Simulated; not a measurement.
Molecular dynamics on a 2×2×2 supercell (16 atoms) of TlF (Fm-3m), relaxed with r2SCAN+rVV10. Forces come from r2SCAN: Langevin thermostat and barostat (NPT), 1000 K, steps of 3 fs. Computed, non-magnetic; the trajectory is short and the cell small, so nothing here is a converged average.

```yaml
crystal:
  lattice:
    - [-3.8974315876, 3.8974315876, 5.5141646411]
    - [3.8974315876, -3.8974315876, 5.5141646411]
    - [3.8974315876, 3.8974315876, -5.5141646411]
  atoms:
    - { symbol: Tl, position: [0.0, 0.0, 0.0] }
    - { symbol: F, position: [0.25, 0.25, 0.0] }
    - { symbol: Tl, position: [0.0, 0.0, 0.5] }
    - { symbol: F, position: [0.25, 0.25, 0.5] }
    - { symbol: Tl, position: [0.0, 0.5, 0.0] }
    - { symbol: F, position: [0.25, 0.75, 0.0] }
    - { symbol: Tl, position: [0.0, 0.5, 0.5] }
    - { symbol: F, position: [0.25, 0.75, 0.5] }
    - { symbol: Tl, position: [0.5, 0.0, 0.0] }
    - { symbol: F, position: [0.75, 0.25, 0.0] }
    - { symbol: Tl, position: [0.5, 0.0, 0.5] }
    - { symbol: F, position: [0.75, 0.25, 0.5] }
    - { symbol: Tl, position: [0.5, 0.5, 0.0] }
    - { symbol: F, position: [0.75, 0.75, 0.0] }
    - { symbol: Tl, position: [0.5, 0.5, 0.5] }
    - { symbol: F, position: [0.75, 0.75, 0.5] }
kpoints:
  mp_grid: { grid: [2, 2, 2] }
hamiltonian:
  xc: r2scan
scf:
  occupations: { method: fermi_dirac, width: 0.086 }
md:
  ensemble: npt_langevin
  temperature: 1000
  timestep: 3.0
  n_steps: 30
  initial_velocities: maxwell_boltzmann
  seed: 9895
```

Command: `dft run input.yaml --threads 4 --pin off --max-ram 3686MiB --backend cpu --events-out ev --progress --plain --runs-dir out`. It ended after 7.7 min on 4 threads of Arm Neoverse N1, on a shared host; peak host memory 2.1 GiB.

```csv
step,t (fs),T (K),free energy F from step 0 (meV/atom),kinetic energy (meV/atom),pressure (GPa),volume (Å³/atom),largest force (eV/Å)
0,0,938,0.0,121.2,1.92,20.94,0.00
1,3,998,0.5,129.0,1.97,20.94,0.11
2,6,855,2.1,110.5,1.90,20.95,0.21
3,9,767,4.5,99.1,1.88,20.96,0.32
4,12,726,7.9,93.9,1.92,20.97,0.45
5,15,627,11.9,81.0,1.93,20.99,0.59
6,18,653,16.4,84.5,2.04,21.01,0.74
7,21,663,21.5,85.7,2.15,21.03,0.93
8,24,661,27.0,85.5,2.29,21.04,1.15
9,27,602,32.7,77.8,2.40,21.05,1.38
10,30,642,38.8,83.0,2.59,21.07,1.63
11,33,618,45.1,79.9,2.75,21.08,1.90
12,36,644,50.2,83.3,2.91,21.11,2.10
13,39,619,52.8,80.0,3.01,21.13,2.18
14,42,697,53.3,90.0,3.14,21.15,2.16
15,45,705,52.1,91.2,3.18,21.19,2.05
16,48,641,50.5,82.8,3.15,21.24,1.91
17,51,714,49.3,92.2,3.21,21.29,1.75
18,54,601,48.3,77.6,3.15,21.34,1.61
19,57,625,46.9,80.8,3.17,21.38,1.55
20,60,719,46.3,92.9,3.28,21.42,1.70
21,63,628,46.3,81.2,3.27,21.47,1.85
```

The temperature starts at 938 K, is lowest at step 18 (601 K, 54 fs) and ends at 628 K. The thermostat hasn't had time to restore it. The atoms start on their lattice sites with kinetic energy alone, so much of it first passes into potential energy. The job's limit cut the run after 21 of 30 steps.

Positions (Å) and forces (eV/Å) at step 21:
```
cell (Å): -3.930 3.930 5.560; 3.930 -3.930 5.560; 3.930 3.930 -5.560
Tl   0.015   0.213   0.047    -0.973  -1.558  -0.214
F   -0.140  -0.094   3.265    -0.044   0.039  -0.447
Tl   1.952   1.948  -2.910     0.252  -0.250  -0.067
F    1.721   1.593   0.420     0.704   0.941  -0.823
Tl   1.956  -2.004   2.716    -0.089   0.184  -1.422
F    2.010  -2.286   4.886    -0.007   0.171   1.303
Tl   3.939   0.005   0.008     0.014   0.114   0.160
F    4.091  -0.394   2.851    -0.161   0.212   0.395
Tl  -1.891   1.898   2.878    -0.399   0.044  -0.392
F   -2.052   1.747   5.268     0.007  -0.066  -0.229
Tl   0.054   3.796   0.062    -0.098   0.375  -0.159
F   -0.052   3.741   2.992     0.060  -0.028  -0.073
Tl   0.033   0.102   5.626    -0.290  -0.600   0.538
F   -0.073  -0.126   8.474     0.079   0.177   0.434
Tl   1.787   1.971   2.784     0.625   0.053   0.748
F    1.620   1.836   5.473     0.319   0.192   0.247
```
